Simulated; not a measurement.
## Calculated with an electronic-structure code: GdCo₃B₂, relaxation

The command:

```bash
dft run input.yaml --threads 2 --pin off --max-ram 4096MiB --backend cpu --events-out ev --progress --plain --runs-dir out
```

Input:

```yaml
crystal:
  lattice:
    - [5.12116458, 0.0, 0.0]
    - [-2.56058229, 4.43505569, 0.0]
    - [0.0, 0.0, 3.06724855]
  atoms:
    - { symbol: Gd, position: [0.0, 0.0, 0.0] }
    - { symbol: B, position: [0.3333, 0.6667, 0.0] }
    - { symbol: B, position: [0.6666, 0.3333, 0.0] }
    - { symbol: Co, position: [0.5, 0.0, 0.5] }
    - { symbol: Co, position: [0.5, 0.5, 0.5] }
    - { symbol: Co, position: [0.0, 0.5, 0.5] }
kpoints:
  mp_grid: { grid: [5, 5, 8], shift: [0, 0, 0] }
magnetization:
  spin_polarized: true
scf:
  occupations: { method: fermi_dirac }
  lower_state_search: "off"
hamiltonian:
  pseudopotentials: { kind: paw }
  xc: pbe
basis:
  ecutwfc: 420
  fft_grid_basis: typed
relax:
  max_steps: 40
  cell: { p_target: 20.0 }
output:
  forces: true
  stress: true
  eigenvalues: true
  bader: true
  populations: true
  elf: true
  write_potential: true
  volumetric_format: npy
  dos:
    e_range: [-12, 8]
    de: 0.05
    projected: { site_lists: { B: [B], Co: [Co], Gd: [Gd] } }
  write_density: true
checkpoint:
  read: saved_state
```

Origin of the cell: a database entry, scaled a little.

The smearing width isn't typed, so it takes its default of 0.1 eV.

The saved state is a converged single point of the same cell, with its larger moments on Gd1 up.

Excerpt of the output:

```
Gd: projections on atomic orbitals take those of the free atom [Kr 4d10] 4f7 5s2 5p6 5d1 6s2, of charge +0.00 (hamiltonian.pseudopotentials.projection_atoms); the dataset's partial waves leav […]
Pseudopotentials: kind: paw
Pseudopotential: Gd, paw, valence charge 18, recommended cutoff 420 eV (normal), Gd.paw
Pseudopotential: B, paw, valence charge 3, recommended cutoff 420 eV (normal), B.paw
Pseudopotential: Co, paw, valence charge 17, recommended cutoff 420 eV (normal), Co.paw
Functional definition: PBE
  exchange = pbe_x(kappa = kappa, mu = beta*pi^2/3)
  correlation = pbe_c(beta = beta)
Crystal: 6 atoms, lattice volume = 69.665 Å³
Basis set: ecut = 420 eV, 1361 PW (Γ), exchange–correlation on 72×72×48 points (8 copies of the dense FFT grid, shifted against one another)
Bands: 45, of which v1, the nominal top of the filled ones, is band 38 counted from 1 (37 counted from 0)
[… 10 lines left out …]
Initial density: read from a saved state, or passed on in memory by an earlier SCF of this step, an earlier step, the calling program or the single point that the run made first
Functional: x = pbe(κ = 0.804, μ = 0.219515), c = pbe(β = 0.066725)
SCF iter   1: F=—  HF=-25022.454087 eV  Δρ=3.16e-2  dr2=8.45e-2  dr2_m=5.92e-1  M=6.872 μB ∫|m|=7.354 μB
SCF iter   2: F=—  HF=-25023.690749 eV  Δρ=2.37e-2  dr2=6.50e-2  dr2_m=2.91e-1  M=6.857 μB ∫|m|=7.367 μB
SCF iter   3: F=—  HF=-25024.805747 eV  Δρ=1.35e-2  dr2=1.01e-1  dr2_m=7.63e-2  M=6.877 μB ∫|m|=7.366 μB
SCF iter   4: F=—  HF=-25025.256184 eV  Δρ=6.55e-3  dr2=8.92e-2  dr2_m=2.57e-4  M=6.859 μB ∫|m|=7.340 μB  defer=197
SCF iter   5: F=—  HF=-25025.252659 eV  Δρ=2.89e-3  dr2=1.71e-2  dr2_m=1.21e-4  M=6.862 μB ∫|m|=7.343 μB  defer=197
SCF iter   6: F=—  HF=-25025.252545 eV  Δρ=5.88e-4  dr2=6.61e-4  dr2_m=4.76e-5  M=6.863 μB ∫|m|=7.343 μB  defer=197
SCF iter   7: F=—  HF=-25025.252928 eV  Δρ=2.64e-4  dr2=5.36e-5  dr2_m=1.80e-5  M=6.864 μB ∫|m|=7.333 μB  defer=197
SCF iter   8: F=—  HF=-25025.253657 eV  Δρ=3.07e-4  dr2=5.35e-5  dr2_m=1.29e-5  M=6.866 μB ∫|m|=7.326 μB  defer=197
SCF iter   9: F=—  HF=-25025.253659 eV  Δρ=1.30e-4  dr2=7.17e-6  dr2_m=4.98e-6  M=6.869 μB ∫|m|=7.320 μB  defer=197
SCF iter  10: F=—  HF=-25025.253664 eV  Δρ=1.32e-4  dr2=2.14e-5  dr2_m=7.89e-7  M=6.872 μB ∫|m|=7.315 μB  defer=197
SCF iter  11: F=—  HF=-25025.253662 eV  Δρ=5.33e-5  dr2=2.69e-6  dr2_m=1.99e-7  M=6.873 μB ∫|m|=7.313 μB  defer=197
SCF iter  12: F=—  HF=-25025.253662 eV  Δρ=2.05e-5  dr2=5.97e-7  dr2_m=2.27e-8  M=6.873 μB ∫|m|=7.312 μB  defer=197
SCF iter  13: F=-25025.253662 eV  HF=-25025.253662 eV  Δρ=4.76e-6  dr2=2.61e-8  dr2_m=2.71e-9  M=6.874 μB ∫|m|=7.312 μB
relax step   1: F+E_penalty+E_count = -25025.253662 eV  Δ(F+E_penalty+E_count) = +0.000e0 eV  max|allowed force component| = 1.142e-3 eV/Å  Δτ_max = 0.0000 Å  P = -9.971 GPa  Ω = 69.665 Å³  ( […]
relax step   2: F+E_penalty+E_count = -25025.160389 eV  Δ(F+E_penalty+E_count) = +9.327e-2 eV  max|allowed force component| = 9.036e-4 eV/Å  Δτ_max = 0.0001 Å  P = +16.120 GPa  Ω = 61.595 Å³ […]
relax step   3: F+E_penalty+E_count = -25025.071880 eV  Δ(F+E_penalty+E_count) = +8.851e-2 eV  max|allowed force component| = 8.318e-4 eV/Å  Δτ_max = 0.0001 Å  P = +20.214 GPa  Ω = 60.665 Å³ […]
relax step   4: F+E_penalty+E_count = -25025.085209 eV  Δ(F+E_penalty+E_count) = -1.333e-2 eV  max|allowed force component| = 1.899e-4 eV/Å  Δτ_max = 0.0001 Å  P = +19.827 GPa  Ω = 60.721 Å³ […]
relax step   5: F+E_penalty+E_count = -25025.080403 eV  Δ(F+E_penalty+E_count) = +4.807e-3 eV  max|allowed force component| = 1.230e-4 eV/Å  Δτ_max = 0.0000 Å  P = +20.006 GPa  Ω = 60.682 Å³ […]
relax step   6: F+E_penalty+E_count = -25025.073494 eV  Δ(F+E_penalty+E_count) = +6.908e-3 eV  max|allowed force component| = 1.250e-4 eV/Å  Δτ_max = 0.0000 Å  P = +19.950 GPa  Ω = 60.682 Å³  stress off target by 5.57e-2 GPa […]
relax step   7: F+E_penalty+E_count = -25025.072221 eV  Δ(F+E_penalty+E_count) = +1.273e-3 eV  max|allowed force component| = 6.343e-5 eV/Å  Δτ_max = 0.0000 Å  P = +19.999 GPa  Ω = 60.672 Å³ […]
relax step   8: F+E_penalty+E_count = -25025.072214 eV  Δ(F+E_penalty+E_count) = +7.597e-6 eV  max|allowed force component| = 6.286e-5 eV/Å  Δτ_max = 0.0000 Å  P = +19.999 GPa  Ω = 60.672 Å³  stress off target by 1.50e-3 GPa […]
SCF 8 converged in 6 iterations: F = -25025.072214 eV  dr2 = 2.11e-11
basis re-selected at this cell: Δ(F+E_penalty+E_count) = +7.597e-6 eV, ΔP = -0.000 GPa vs the last step (what re-selecting the basis moved, of the pressure what is left beyond the Pulay corre […]
SCF converged after 6 iterations
Magnetization: 6.9193 μB (40.9596 up, 34.0404 down)
Absolute magnetization: 7.1445 μB (∫|ρ↑−ρ↓|, with the PAW one-centre terms)
Spin contamination: 0.1992 ħ² per cell (⟨S²⟩ above its minimum at these occupations)
Per-site moments (μB) at R_I (Å): [(6.894197, 1.166672), (-0.009591, 0.838344), (-0.009591, 0.838344), (-0.023873, 0.838346), (-0.023873, 0.838344), (-0.023873, 0.838344)]
Free energy (F): -25025.072214 eV
Harris-Foulkes:  -25025.072214 eV  (|F-HF|=2.18e-11)
Internal energy: -25024.978495 eV  (E = F + TS)
E sigma→0 (E₀):  -25025.025355 eV
Entropy (-TS):   -0.093718 eV (-15.620 meV/atom)
Fermi energy:    19.313669 eV
--- Per-component energies (eV) ---
  E_band       = -510.891169
  E_kinetic    = 1890.344576
  E_local      = -10783.513881  (includes V_loc(G=0)·N_el)
  E_nonlocal   = 1668.905377
  E_hartree    = 4625.548120
  E_xc         = -785.956631
  E_vxc        = -960.297427  (∫ρ·V_xc dr)
  E_paw        = -11152.056321  (= ΣΔE_a)
  E_vpaw       = -1577.426690  (= ΣTr[D̂ρ^β])
  E_aug_tail   = 0.000232  (compensation charges beyond the density's cutoff)
  E_ewald      = -10488.249966
  E_smearing   = -0.093718  (= −TS)
  Σ components = -25025.072214   (vs F -25025.072214, Δ=0.00e0)
--- Forces (eV/Å), atoms counted from 1 ---
  atom   1  Gd     0.000063     0.000000     0.000000
  atom   2  B      0.000057    -0.000010    -0.000000
  atom   3  B      0.000057     0.000010     0.000000
  atom   4  Co    -0.000052    -0.000000    -0.000000
  atom   5  Co    -0.000063     0.000006    -0.000000
  atom   6  Co    -0.000063    -0.000006    -0.000000
  max |Σ_I F_I| component: 8.14e-8 eV/Å
--- Stress (GPa, compression-positive) ---
       19.999010       0.000000       0.000000
        0.000000      19.998501      -0.000000
        0.000000      -0.000000      19.999688
  P = ⅓ Tr σ = 19.9991 GPa (199.991 kbar)
--- Relaxed structure (6 steps of the walk, 6 accepted, 2 SCFs on fresh bases) ---
  F+E_penalty+E_count = -25025.072214 eV   max|allowed force component| = 6.286e-5 eV/Å   (the final SCF, on the basis selected at the relaxed cell)
  cell:  # Å, volume = 60.6720 Å³
    - [4.898756, 0.0, 0.0]
    - [-2.449378, 4.242454, -2.256e-17]
    - [0.0, -1.560e-17, 2.919347]
  atoms:
    - { symbol: Gd, position: [-1.738e-5, 0.0, 0.0] }
    - { symbol: B, position: [0.333315, 0.666667, 0.0] }
    - { symbol: B, position: [0.666649, 0.333333, 0.0] }
    - { symbol: Co, position: [0.499985, 0.0, 0.5] }
    - { symbol: Co, position: [0.499984, 0.500000, 0.5] }
    - { symbol: Co, position: [-1.571e-5, 0.500000, 0.5] }
--- Löwdin populations: 6 sites ---
  site symbol       q [e]    m [muB]
     0     Gd     18.0130     7.0297
     1      B      3.7416    -0.0159
     2      B      3.7416    -0.0159
     3     Co     16.3907    -0.0247
     4     Co     16.3907    -0.0247
     5     Co     16.3907    -0.0247
  spilling = 0.004424 (of n_electrons = 75.000000)
--- Bader charges: 6 sites ---
  site symbol  charge [e]  shift [e]    m [muB]
     0     Gd      1.3098     0.0000     6.9689
     1      B     -0.3908     0.0206    -0.0064
     2      B     -0.3908     0.0206    -0.0064
     3     Co     -0.1760     0.0137    -0.0123
     4     Co     -0.1761     0.0137    -0.0123
     5     Co     -0.1761     0.0137    -0.0123
  estimated error of the sums over rays = 7.6e-4 e
```

The starting structure.

Space group P6/mmm (No. 191); the run's cell has a = 5.121 Å, b = 5.121 Å, c = 3.067 Å, α = 90.00°, β = 90.00°, γ = 120.00°. Shortest distances: B–Co 2.13 Å, Co–Co 2.56 Å, B–B 2.96 Å, B–Gd 2.96 Å, Co–Gd 2.98 Å, Gd–Gd 3.07 Å.

After:

Space group P6/mmm (No. 191); the run's cell has a = 4.899 Å, b = 4.899 Å, c = 2.919 Å, α = 90.00°, β = 90.00°, γ = 120.00°. Shortest distances: B–Co 2.03 Å, Co–Co 2.45 Å, B–Gd 2.83 Å, B–B 2.83 Å, Co–Gd 2.85 Å, Gd–Gd 2.92 Å.

* Enthalpy lowered by: 156.9 meV/atom
* Volume change: -12.91 %
* Final pressure: 20.00 GPa
* Relaxation steps listed: 8
* Gap on the mesh: none (metal)
* Site moments at the end (small spheres, which read low): Gd1 +6.9 μB
* Total moment: 6.92 μB

Caveats: f shells without a U or exact exchange are poorly placed; no spin-orbit coupling, though heavy elements are present; the relaxation held the start's symmetry, so the end may be a saddle point.

Time: 4.2 min on 2 threads of Arm Neoverse V1, on a shared host, peak memory 0.55 GiB, from a saved density.
